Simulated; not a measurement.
**Nb2N: energy over the lattice constants a and c**

A grid of calculations on Nb2N (P-3m1, No. 164; 3 atoms in the cell), to see where the energy is lowest and how it rises around there.

Method: DFT PBEsol, scalar-relativistic, plane waves, PAW.

43 further runs of the same task are left out: 43 set aside as unsound or not needed. Runs told in other sessions of the task aren't counted.

## (1) Starting point

The structure is trigonal, space group P-3m1 (No. 164). The conventional cell has a = 3.114 Å, b = 3.114 Å, c = 4.799 Å, α = 90.00°, β = 90.00°, γ = 120.00°. Nb (site symmetry 3m) is surrounded by 3 N at 2.15 Å. Around N (site symmetry -3m) lie 6 Nb at 2.15 Å.

As a file:

```xyz
3
Lattice="3.1142 0.0000 0.0000 -1.5571 2.6970 0.0000 0.0000 0.0000 4.7993" Properties=species:S:1:pos:R:3 pbc="T T T"
Nb    1.5571    0.8990    1.2184
Nb    0.0000    1.7980    3.5809
N     0.0000    0.0000    2.3996
```

It goes back to an entry of the Materials Project, which need not be the stable form.

This cell was relaxed beforehand with the same method: volume 13.44 Å³/atom, gap on the mesh none (metal).

## (2) Plan of the scan

The energy is mapped over the lattice constants a and c of the conventional cell.

First coordinate, lattice constant a (and b): 9 values from 2.896 to 3.332 Å. Second coordinate, lattice constant c: 9 values from 4.56 to 5.04 Å.

Nothing else is relaxed (fractional coordinates fixed). Energies count from the relaxed crystal. Points are written as (first, second).

Of the runs on the grid, 8 are shown in the steps below; the others differ only in the two coordinates.

## (3) The run at (3.005 Å, 4.68 Å)

File input.yaml:

```yaml
crystal:
  lattice:
    - [3.0052, 0.0, 0.0]
    - [-1.5026, 2.6025795435, 0.0]
    - [0.0, 0.0, 4.6793]
  atoms:
    - { symbol: Nb, position: [0.6666666667, 0.3333333333, 0.2538753011] }
    - { symbol: Nb, position: [0.3333333333, 0.6666666667, 0.7461246989] }
    - { symbol: "N", position: [0.0, 0.0, 0.5] }
basis:
  ecutwfc: 520.0
kpoints:
  mp_grid: { grid: [15, 15, 8] }
hamiltonian:
  xc: pbesol
  pseudopotentials: { kind: paw, paw: { folder: soft_1 } }
scf:
  occupations: { method: gaussian, width: 0.15 }
output:
  forces: true
  stress: true
  eigenvalues: true
  write_density: true
  write_potential: true
  elf: true
  volumetric_format: npy
```

Command:

```sh
$ dft run input.yaml --threads 2 --pin off --max-ram 4096MiB --backend cpu --events-out ev --progress --plain --runs-dir out
```

The program printed (excerpt; [...] marks lines left out):

```text
Warning: <dir> the record states the generating functional pbe (its physics header spells it `PBE`), which answers neither for hamiltonian.xc's functional nor for the pbesol family's — results may be inconsistent (PPs are generated against a specific XC)
[...]
Warning: RAYON_NUM_THREADS=2 ignored (pool sized by the plan → 2); use --threads N
[...]
Pseudopotentials: kind: paw
Pseudopotential: Nb, paw, valence charge 13, recommended cutoff 420 eV (normal), <dir>
Pseudopotential: N, paw, valence charge 5, recommended cutoff 420 eV (normal), <dir>
Functional definition: PBEsol
[...]
Crystal: 3 atoms, lattice volume = 36.598 Å³
Basis set: ecut = 520 eV, 977 PW (Γ), exchange–correlation on 48×48×72 points (8 copies of the dense FFT grid, shifted against one another)
Bands: 20, of which v1, the nominal top of the filled ones, is band 16 counted from 1 (15 counted from 0)
Symmetry: 12 space group operations
Space group: P-3m1 (ITA 164), of the structure as read, at distance tolerance 3.3e-5 Å
k-points: 192 of 1800
[...]
SCF iter   1: F=—  HF=-9373.064127 eV  |F-HF|=—  |Δ(HF+E_count)|=         —  Δρ=8.29e-2  dr2=3.50e0  ethr=3.10e-3  ⟨swp⟩=5.0  Hψ=16082  notcnv=0
[...]
SCF iter   7: F=-9371.926345 eV  HF=-9371.926345 eV  |F-HF|=2.85e-8  |Δ(HF+E_count)|=   3.80e-6  Δρ=1.55e-5  dr2=3.04e-8  ethr=3.23e-10  ⟨swp⟩=10.9  Hψ=28069  notcnv=0
[...]
SCF converged after 7 iterations
Free energy (F): -9371.926345 eV
[...]
E sigma→0 (E₀):  -9371.920962 eV
Entropy (-TS):   -0.010766 eV (-3.589 meV/atom)
Fermi energy:    20.656088 eV
[...]
--- Forces (eV/Å), atoms counted from 1 ---
  atom   1  Nb    -0.00000000    -0.00000000    -1.06908103
  atom   2  Nb     0.00000000     0.00000000     1.06908103
  atom   3  N      0.00000000    -0.00000000     0.00000000
[...]
--- Stress (GPa, compression-positive) ---
       33.842492       0.000000       0.000000
        0.000000      33.842492       0.000000
        0.000000       0.000000      30.034912
  P = ⅓ Tr σ = 32.5733 GPa (325.733 kbar)
--- Band table (eV; the first three rows and the last of 192) ---
  k-point 0: bands = ["-34.5685", "-34.2774", "-11.5834", "-10.2493", "-10.2493", "-10.0533", "-10.0533", "-9.8692", "4.0159", "12.5255", "14.1556", "14.1556", "17.5305", "20.0410", "20.2355", "20.2355", "20.8516", "20.8516", "21.4270", "22.1099"]
[...]
```

Run time: 6.3 s. Hardware: 2 threads of Arm Neoverse V1, shared host; peak memory 0.42 GiB.

Density in a lattice plane of the grid's cell (edges 3.01 and 4.68 Å, at 0.000 of the third edge), which holds N.

Ten even steps from '0' (0.16 e/Å³) to '9' (3.50 e/Å³):
```
0000000000000000
0000000000000000
0000000111000000
0000001222100000
0000011222110000
1100011222110001
3221101111101122
7642110000011246
9974210000012479
9985210000012589
9974210000012479
7642110000011246
3221101111101122
1100011222110001
0000011222110000
0000001222100000
0000000111000000
0000000000000000
0000000000000000
0000000000000000
```
Columns run along the first of these edges and rows up along the second, over one cell in 16 and 20 even steps from the bottom left corner. Atoms in the plane (fractional): N at (0.00, 0.50).

ELF in the same plane.

Values, 12 rows by 8 columns:
```
0.41 0.37 0.27 0.21 0.20 0.21 0.27 0.37
0.28 0.22 0.16 0.25 0.33 0.25 0.16 0.22
0.37 0.24 0.14 0.34 0.49 0.34 0.15 0.25
0.76 0.64 0.22 0.21 0.34 0.21 0.22 0.64
0.60 0.77 0.61 0.19 0.16 0.19 0.61 0.77
0.01 0.57 0.75 0.32 0.19 0.32 0.75 0.57
0.60 0.77 0.61 0.19 0.16 0.19 0.61 0.77
0.76 0.64 0.22 0.21 0.34 0.21 0.22 0.64
0.37 0.25 0.15 0.34 0.49 0.34 0.14 0.24
0.28 0.22 0.16 0.25 0.33 0.25 0.16 0.22
0.41 0.37 0.27 0.21 0.20 0.21 0.27 0.37
0.48 0.47 0.41 0.33 0.30 0.33 0.41 0.47
```
Columns run along the first of these edges and rows up along the second, over one cell in 8 and 12 even steps from the bottom left corner. Atoms in the plane (fractional): N at (0.00, 0.50).

Both are smooth fields of the valence electrons: close to the nuclei they are not physical.

Maxima of ELF outside the ion cores: 0.80 in the shell around N, 0.6 Å from N; 0.72 between the atoms, 1.8 Å from Nb.

On the map this point reads 117 meV/atom.

## (4) Point (2.896 Å, 4.98 Å)

Edit input.yaml of step 3 so:

```diff
@@ -2,5 +2,5 @@
   lattice:
-    - [3.0052, 0.0, 0.0]
-    - [-1.5026, 2.6025795435, 0.0]
-    - [0.0, 0.0, 4.6793]
+    - [2.8962, 0.0, 0.0]
+    - [-1.4481, 2.5081827744, 0.0]
+    - [0.0, 0.0, 4.9793]
   atoms:
@@ -22,5 +22 @@
   eigenvalues: true
-  write_density: true
-  write_potential: true
-  elf: true
-  volumetric_format: npy
```

Command:

```sh
$ dft run input.yaml --threads 2 --pin off --max-ram 4096MiB --backend cpu --events-out ev --progress --plain --runs-dir out
```

The program printed (excerpt; [...] marks lines left out):

```text
[...]
SCF converged after 8 iterations
Free energy (F): -9371.578527 eV
[...]
E sigma→0 (E₀):  -9371.571092 eV
Entropy (-TS):   -0.014870 eV (-4.957 meV/atom)
Fermi energy:    20.890010 eV
[...]
--- Forces (eV/Å), atoms counted from 1 ---
  atom   1  Nb     0.00000000    -0.00000000    -1.92342435
  atom   2  Nb    -0.00000000     0.00000000     1.92342435
  atom   3  N      0.00000000     0.00000000     0.00000000
[...]
--- Stress (GPa, compression-positive) ---
       48.601484      -0.000000       0.000000
       -0.000000      48.601484      -0.000000
        0.000000      -0.000000      19.676955
  P = ⅓ Tr σ = 38.9600 GPa (389.600 kbar)
--- Band table (eV; the first three rows and the last of 192) ---
  k-point 0: bands = ["-34.3205", "-34.1049", "-11.3218", "-9.7946", "-9.7943", "-9.7943", "-9.6788", "-9.6788", "4.1676", "12.7318", "14.7868", "14.7868", "17.5936", "19.2796", "20.4934", "20.4934", "21.5462", "21.7789", "21.7789", "22.3446"]
[...]
```

It took 5.1 s on 2 threads of Arm Neoverse V1, shared host; peak memory 0.42 GiB.

That is 232 meV/atom from the zero.

## (5) Point (3.114 Å, 4.98 Å)

Edit input.yaml of step 4 so:

```diff
@@ -2,4 +2,4 @@
   lattice:
-    - [2.8962, 0.0, 0.0]
-    - [-1.4481, 2.5081827744, 0.0]
+    - [3.1142000138, 0.0, 0.0]
+    - [-1.5571000069, 2.6969763245, 0.0]
     - [0.0, 0.0, 4.9793]
```

Command:

```sh
$ dft run input.yaml --threads 2 --pin off --max-ram 4096MiB --backend cpu --events-out ev --progress --plain --runs-dir out
```

The program printed (excerpt; [...] marks lines left out):

```text
Warning: <dir> the record states the generating functional pbe (its physics header spells it `PBE`), which answers neither for hamiltonian.xc's functional nor for the pbesol family's — results may be inconsistent (PPs are generated against a specific XC)
[...]
Warning: RAYON_NUM_THREADS=2 ignored (pool sized by the plan → 2); use --threads N
[...]
Pseudopotentials: kind: paw
Pseudopotential: Nb, paw, valence charge 13, recommended cutoff 420 eV (normal), <dir>
Pseudopotential: N, paw, valence charge 5, recommended cutoff 420 eV (normal), <dir>
Functional definition: PBEsol
[...]
Crystal: 3 atoms, lattice volume = 41.821 Å³
Basis set: ecut = 520 eV, 1105 PW (Γ), exchange–correlation on 48×48×80 points (8 copies of the dense FFT grid, shifted against one another)
Bands: 20, of which v1, the nominal top of the filled ones, is band 16 counted from 1 (15 counted from 0)
Symmetry: 12 space group operations
Space group: P-3m1 (ITA 164), of the structure as read, at distance tolerance 3.5e-5 Å
k-points: 192 of 1800
[...]
SCF iter   1: F=—  HF=-9373.560109 eV  |F-HF|=—  |Δ(HF+E_count)|=         —  Δρ=7.83e-2  dr2=4.21e0  ethr=3.10e-3  ⟨swp⟩=5.0  Hψ=15764  notcnv=0
[...]
SCF iter   8: F=-9372.204725 eV  HF=-9372.204725 eV  |F-HF|=3.63e-9  |Δ(HF+E_count)|=   5.23e-8  Δρ=4.17e-6  dr2=8.14e-9  ethr=3.23e-10  ⟨swp⟩=6.2  Hψ=16071  notcnv=0
[...]
SCF converged after 8 iterations
Free energy (F): -9372.204725 eV
[...]
E sigma→0 (E₀):  -9372.197433 eV
Entropy (-TS):   -0.014583 eV (-4.861 meV/atom)
Fermi energy:    17.824071 eV
[...]
--- Forces (eV/Å), atoms counted from 1 ---
  atom   1  Nb     0.00000000    -0.00000000     0.16011155
  atom   2  Nb    -0.00000000     0.00000000    -0.16011155
  atom   3  N      0.00000000     0.00000000     0.00000000
[...]
--- Stress (GPa, compression-positive) ---
       -6.447434       0.000000       0.000000
       -0.000000      -6.447434      -0.000000
        0.000000      -0.000000     -14.426301
  P = ⅓ Tr σ = -9.1071 GPa (-91.071 kbar)
--- Band table (eV; the first three rows and the last of 192) ---
  k-point 0: bands = ["-37.6168", "-37.4668", "-14.2369", "-13.3899", "-13.3899", "-13.2736", "-13.2736", "-13.1853", "1.5730", "10.4599", "12.1377", "12.1377", "14.4588", "17.0576", "17.4650", "17.4650", "18.0936", "18.0936", "18.5019", "19.0159"]
[...]
```

Run time: 5.8 s. Hardware: 2 threads of Arm Neoverse V1, shared host; peak memory 0.43 GiB.

Energy on the map's scale: 24 meV/atom.

[end of part 1 of 2]
